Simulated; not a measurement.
Here is an input file for La3Al, space group Pm-3m. Write the same calculation for the Python package.

```yaml
crystal:
  lattice:
    - [4.97745, 0.0, 0.0]
    - [0.0, 4.97745, 0.0]
    - [0.0, 0.0, 4.97745]
  atoms:
    - { symbol: La, position: [0.0, 0.5, 0.5] }
    - { symbol: La, position: [0.5, 0.5, 0.0] }
    - { symbol: La, position: [0.5, 0.0, 0.5] }
    - { symbol: Al, position: [0.0, 0.0, 0.0] }
kpoints:
  mp_grid: { grid: [5, 5, 5] }
hamiltonian:
  xc: lda
scf:
  convergence: { dr2_threshold: 1.0e-08 }
  occupations: { method: fermi_dirac, width: 0.05 }
output:
  dos: { de: 0.05, method: { smearing: { sigma: 0.15 } }, projected: true }
```

On the command line:
```console
$ dft run input.yaml --threads 1 --pin off --max-ram 3072MiB --backend cpu --events-out ev --progress --plain --runs-dir out
La: projections on atomic orbitals take those of the free atom [Kr 4d10] 4f0 5s2 5p6 5d1 6s2, of charge +0.00 (hamiltonian.pseudopotentials.projection_atoms); the dataset's partial waves leave at most 1.9e-5 of an orbital's norm unspanned inside its sphere
Engine: dft, x86_64-unknown-linux-gnu
Pseudopotentials: kind: paw
Pseudopotential: La, paw, valence charge 11, recommended cutoff 420 eV (normal), La.paw
Pseudopotential: Al, paw, valence charge 3, recommended cutoff 420 eV (normal), Al.paw
Functional definition: SPW92
  exchange = slater_x
  correlation = pw_c
Crystal: 4 atoms, lattice volume = 123.316 Å³
Basis set: ecut = 420 eV, 2469 PW (Γ)
Bands: 22, of which v1, the nominal top of the filled ones, is band 18 counted from 1 (17 counted from 0)
Symmetry: 48 space group operations
Space group: Pm-3m (ITA 221), of the structure as read, at distance tolerance 5.0e-5 Å
k-points: 10 of 125
Non-local potential: La, projectors of the file, l = 0: 3, l = 1: 2, l = 2: 2, l = 3: 3
Non-local potential: Al, projectors of the file, l = 0: 2, l = 1: 2, l = 2: 1
PAW form: soft (Blöchl's): semilocal exchange-correlation on the pseudo side does not see the compensation charge
PAW frozen core: La, regenerated for the run's functional, and the local potential with it (the file was generated under x = pbe(κ = 0.804, μ = 0.2195149727645171), c = pbe(β = 0.06672455060314922))
PAW frozen core: Al, regenerated for the run's functional, and the local potential with it (the file was generated under x = pbe(κ = 0.804, μ = 0.2195149727645171), c = pbe(β = 0.06672455060314922))
PAW one-centre angular grid: La, 590 points (default); XC on 64 Gauss nodes
PAW one-centre angular grid: Al, 110 points (default); XC on 64 Gauss nodes
Initial density: superposition of atomic densities (neutral atoms: chi_scale 0, normalization atom), corrected by the library's trained network
Initial wavefunctions: pseudopotential atomic-orbital guess
Functional: x = slater, c = lda
SCF iter   1: F=—  HF=-18742.040074 eV  |F-HF|=—  |Δ(HF+E_count)|=         —  Δρ=7.16e-3  dr2=1.07e-1  ethr=1.77e-3  ⟨swp⟩=5.4  Hψ=1101  notcnv=0
preconditioner: auto → Resta (q_TF=auto, 2.222 Å⁻¹)  ε∞=3.7  [insulator: Δε(μ)=0.164 eV  Ē_g=11.142 eV  σ=0.050 eV  W_gap=0.58  n_scr=26 (ndim 8)  ℏωp=18.3 eV  f_vac=0.000  D(μ)=5.10/eV (n_scr^D=32)  ε∞_Penn≈3.7]
SCF iter   2: F=—  HF=-18742.014937 eV  |F-HF|=—  |Δ(HF+E_count)|=   2.51e-2  Δρ=3.45e-3  dr2=2.19e-2  ethr=2.98e-4  ⟨swp⟩=3.2  Hψ=441  notcnv=0
SCF iter   3: F=—  HF=-18742.009541 eV  |F-HF|=—  |Δ(HF+E_count)|=   5.40e-3  Δρ=9.03e-4  dr2=1.51e-3  ethr=6.07e-5  ⟨swp⟩=2.2  Hψ=406  notcnv=0
SCF iter   4: F=—  HF=-18742.009221 eV  |F-HF|=—  |Δ(HF+E_count)|=   3.20e-4  Δρ=1.53e-4  dr2=3.28e-5  ethr=4.19e-6  ⟨swp⟩=1.8  Hψ=249  notcnv=0
SCF iter   5: F=—  HF=-18742.009218 eV  |F-HF|=—  |Δ(HF+E_count)|=   2.71e-6  Δρ=2.17e-5  dr2=4.15e-7  ethr=9.10e-8  ⟨swp⟩=2.3  Hψ=348  notcnv=0
SCF iter   6: F=—  HF=-18742.009215 eV  |F-HF|=—  |Δ(HF+E_count)|=   3.09e-6  Δρ=2.66e-6  dr2=7.02e-9  ethr=2.78e-11  ⟨swp⟩=4.1  Hψ=940  notcnv=0
SCF iter   7: F=-18742.009215 eV  HF=-18742.009215 eV  |F-HF|=8.00e-11  |Δ(HF+E_count)|=  9.09e-11  Δρ=4.62e-7  dr2=2.68e-10  ethr=1.95e-11  ⟨swp⟩=1.0  Hψ=683  notcnv=0
SCF 1 converged in 7 iterations: F = -18742.009215 eV  dr2 = 2.68e-10
  greatest PAW one-centre occupation: 0.974 electrons in one spin orbital (limit 2), on the La atom at site 1 (counted from 0), in its partial waves of l = 0
SCF converged after 7 iterations
Free energy (F): -18742.009215 eV
Harris-Foulkes:  -18742.009215 eV  (|F-HF|=8.00e-11)
Internal energy: -18741.963010 eV  (E = F + TS)
E sigma→0 (E₀):  -18741.986113 eV
Entropy (-TS):   -0.046204 eV (-11.551 meV/atom)
Fermi energy:    10.638057 eV
--- Per-component energies (eV) ---
  E_band       = -124.377979
  E_kinetic    = 602.510471
  E_local      = -1079.029116  (includes V_loc(G=0)·N_el)
  E_nonlocal   = 306.958883
  E_hartree    = 360.076734
  E_xc         = -454.504212
  E_vxc        = -471.747516  (∫ρ·V_xc dr)
  E_paw        = -16173.695851  (= ΣΔE_a)
  E_vpaw       = -203.224053  (= ΣTr[D̂ρ^β])
  E_aug_tail   = -0.000004  (compensation charges beyond the density's cutoff)
  E_ewald      = -2305.303782
  E_core_change = 1.023866  (= ΣΔE_core)
  E_smearing   = -0.046204  (= −TS)
  E_closure    = 0.000000  (closes the sum)
  Σ components = -18742.009215   (vs F -18742.009215, Δ=0.00e0)
--- Band table (eV; the first three rows and the last of 10) ---
  k-point 0: bands = ["-22.1769", "-21.7862", "-21.7862", "-6.4469", "-6.4469", "-6.4469", "-5.4435", "-5.4435", "-5.4435", "-4.9394", "-4.9394", "-4.9394", "5.2100", "7.9292", "9.5083", "9.5083", "9.6179", "9.6179", "9.6179", "11.4106", "11.4106", "11.4106"]
  k-point 1: bands = ["-22.1450", "-21.8199", "-21.7856", "-6.3731", "-6.3731", "-6.3340", "-5.4823", "-5.4823", "-5.4646", "-5.1232", "-4.9985", "-4.9985", "5.5242", "8.3277", "9.2428", "9.7346", "9.7820", "9.7820", "9.9208", "11.2646", "11.3427", "11.3427"]
  k-point 2: bands = ["-22.0704", "-21.8975", "-21.7846", "-6.2153", "-6.2153", "-6.0160", "-5.5962", "-5.5962", "-5.5520", "-5.4983", "-5.0809", "-5.0809", "6.2278", "8.3687", "9.2294", "9.9209", "9.9209", "9.9793", "10.8748", "11.5335", "11.6619", "11.6619"]
  k-point 9: bands = ["-21.9399", "-21.9020", "-21.9020", "-6.8957", "-6.2637", "-6.2481", "-6.2481", "-5.1177", "-5.1177", "-4.9773", "-4.9590", "-4.9590", "5.8753", "9.2134", "9.7316", "9.7316", "10.4354", "10.8234", "10.8234", "11.7133", "11.7133", "11.7548"]
```

`la3al_scf.py`
```python
'''Self-consistent field of La3Al at the given structure.'''

from collections import defaultdict

import dft
import numpy as np
from pymatgen.core import Structure


def main() -> None:
    vectors = np.array([
        [4.97745, 0.0, 0.0],
        [0.0, 4.97745, 0.0],
        [0.0, 0.0, 4.97745],
    ])
    cell = (
        dft.Lattice.of(vectors)
        .atom('La', [0.0, 0.5, 0.5])
        .atom('La', [0.5, 0.5, 0.0])
        .atom('La', [0.5, 0.0, 0.5])
        .atom('Al', [0.0, 0.0, 0.0])
    )

    # settings of the run
    calc = (
        cell.calculation()
        .occupations(dft.OccupationsMethod.FERMI_DIRAC, width=0.05)  # the run then minimises F = E - TS
        .kpoints(mesh=(5, 5, 5))  # symmetry reduces this mesh to its irreducible points
        .functional('lda')
        .scf(tolerance=1e-08)
        .density_of_states(energy_step=0.05, method='smearing', broadening_width=0.15, projected=True)
    )
    history = []
    out = calc.session().plan().execute(on_event=lambda event: history.append(event['data']['dr2_ev']) if event['event'] == 'scf_iter' else None)
    summary = out.report
    print('density residual by iteration (eV):', ' '.join(f'{value:.1e}' for value in history[:40]))

    n_atoms = len(summary['lattice']['sites'])
    print('F =', round(summary['free_energy_ev'], 4), 'eV for', n_atoms, 'atoms')
    print('E(sigma -> 0) =', round(summary['energy_sigma0_ev'], 4), 'eV, TS =', round(summary['entropy_ts_ev'], 5), 'eV')
    print('closed by', summary['closed_by'], 'after', summary['n_iterations'], 'iterations')

    dos = out.density_of_states()
    energy = np.asarray(dos.energies_ev) - dos.fermi_ev
    projected = out.projected_density_of_states()
    by_shell = defaultdict(float)
    for site in projected.sites:
        for shell in site.shells:
            for part in shell.curves:
                by_shell[f'{site.species} {"spdf"[shell.l]}'] += np.sum(part.g_bin_mean_per_ev, axis=0)
    print('E - E_F  ' + ' '.join(f'{name:>7s}' for name in by_shell))
    for e in np.arange(-6, 6 + 0.1, 1.0):
        print(f'{e:7.1f}  ' + ' '.join(f'{np.interp(e, energy, curve):7.3f}' for curve in by_shell.values()))

    final = Structure(out.lattice.cell_ang, [s.symbol for s in out.lattice.sites], [s.position_frac for s in out.lattice.sites])
    # count neighbours out to a fixed multiple of the shortest distance
    for index, (site, neighbours) in enumerate(zip(final, final.get_all_neighbors(5.5))):
        first = min(n.nn_distance for n in neighbours)
        shell = [n for n in neighbours if n.nn_distance < 1.2 * first]
        mean = sum(n.nn_distance for n in shell) / len(shell)
        print(f'atom {index} {site.specie.symbol}: {len(shell)} neighbours within 1.2 of the shortest distance, mean {mean:.3f} A')


if __name__ == '__main__':
    main()
```

Running `python la3al_scf.py` prints:
```text
DeckWarning: basis.ecutwfc = 420 eV, auto-derived from the records' recommended cutoffs: set by La (normal level)
density residual by iteration (eV): 1.1e-01 2.2e-02 1.5e-03 3.3e-05 4.1e-07 7.0e-09 2.7e-10
F = -18742.0092 eV for 4 atoms
E(sigma -> 0) = -18741.9861 eV, TS = 0.0462 eV
closed by deck_thresholds after 7 iterations
E - E_F     La s    La p    La d    La f    Al s    Al p
   -6.0    0.000   0.000   0.000   0.000   0.000   0.000
   -5.0    0.202   0.011   0.102   0.002   0.201   0.004
   -4.0    0.035   0.021   0.130   0.009   0.306   0.002
   -3.0    0.000   0.000   0.001   0.000   0.000   0.000
   -2.0    0.937   0.073   1.711   0.049   0.051   0.849
   -1.0    0.755   0.238   5.831   0.303   0.023   1.585
    0.0    0.263   0.123   4.279   0.623   0.008   0.363
    1.0    0.131   0.178   4.657   3.666   0.020   0.439
    2.0    0.000   0.000   0.000   0.000   0.000   0.000
    3.0    0.000   0.000   0.000   0.000   0.000   0.000
    4.0    0.000   0.000   0.000   0.000   0.000   0.000
    5.0    0.000   0.000   0.000   0.000   0.000   0.000
    6.0    0.000   0.000   0.000   0.000   0.000   0.000
atom 0 La: 12 neighbours within 1.2 of the shortest distance, mean 3.520 A
atom 1 La: 12 neighbours within 1.2 of the shortest distance, mean 3.520 A
atom 2 La: 12 neighbours within 1.2 of the shortest distance, mean 3.520 A
atom 3 Al: 12 neighbours within 1.2 of the shortest distance, mean 3.520 A
```
(Warnings from the package without file and line.)

Reading the output:
- Total energies depend on the potentials; only differences at equal settings carry meaning. A total without «per atom» is that of the cell as typed.
- For a metal this k-point mesh is coarse: on a finer one energies can move by several to tens of meV an atom and pressures by half a GPa or more, differences at one mesh by less.
- Projections exist only for the shells that the potentials hold, some of them semicore, and samples at single energies can miss narrow peaks.
- The structure comes from a database of computed cells and needn't be a stable or known phase.
- The computed bands are complete only to about 0.7 eV above the Fermi level; beyond that the density of states is undercounted.
- Run time: 3.4 s on 1 thread of Intel(R) Xeon(R) Platinum 8488C (Sapphire Rapids), with other jobs on the host, peak memory 0.45 GiB.

(Lines on the test bed's own set-up are left out of the output.)
